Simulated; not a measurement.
# What DFT gives for Sn$_{4}$As$_{3}$

```yaml
crystal:
  lattice:
    - [0.68836, -4.06550, 0.00000]
    - [0.00000, 2.09102, -3.55384]
    - [12.34977, 0.00000, 0.00000]
  atoms:
    - { symbol: As, position: [0.00000, 0.00000, 0.00000] }
    - { symbol: Sn, position: [0.71420, 0.85710, 0.42870] }
    - { symbol: Sn, position: [0.28580, 0.14290, 0.57130] }
    - { symbol: Sn, position: [0.42860, 0.71430, 0.85710] }
    - { symbol: Sn, position: [0.57140, 0.28570, 0.14290] }
    - { symbol: As, position: [0.14280, 0.57140, 0.28580] }
    - { symbol: As, position: [0.85720, 0.42860, 0.71420] }
```

Level: PBE, no spin polarisation; 420 eV; 8×8×8 Γ-centred mesh; fermi-dirac occupations (width 0.0349 eV); the program, fixed geometry.

Problem. Which atom feels the largest force, and which way?

Solution. The largest is on Sn2 (and as large on other atoms): 1.37 eV/Å, components (-1.34, -0.23, -0.13). It makes 126° with the line to a nearest neighbour, Sn3 at 2.94 Å.

Problem. What do density and ELF say about some of the short contacts?

Solution. Sn–Sn at 2.94 Å: least valence density 0.28 e/Å³ and ELF 0.52 there. As–Sn at 2.94 Å: least valence density 0.26 e/Å³ and ELF 0.46 there. Both are smooth PAW fields, read partly inside the augmentation spheres.

Problem. What happens at the Fermi level?

Solution. It is a metal, with about 2 states/eV a cell as the mean within 0.25 eV of the Fermi level, mostly As p (43 %), Sn p (36 %) and Sn s (15 %).

Problem. What does the stress say?

Solution. The pressure is -0.3 GPa (compression positive), so with the atoms held at these fractions the cell is close to zero pressure; the forces are large, so a full relaxation may end otherwise. The principal stresses -1.4, 0.2, 0.2 GPa differ, so its shape would change too.

Problem. Give the Bader charges.

Solution. Bader charges in e: Sn +0.32 to +0.65, As -0.68 to -0.63. In the mean Sn gives up most and As takes most.

Origin: a database entry at a rescaled volume.

Time and hardware: the run behind this (7 atoms in its input) needed 81 s on one thread (processor not recorded). The program was a development build.
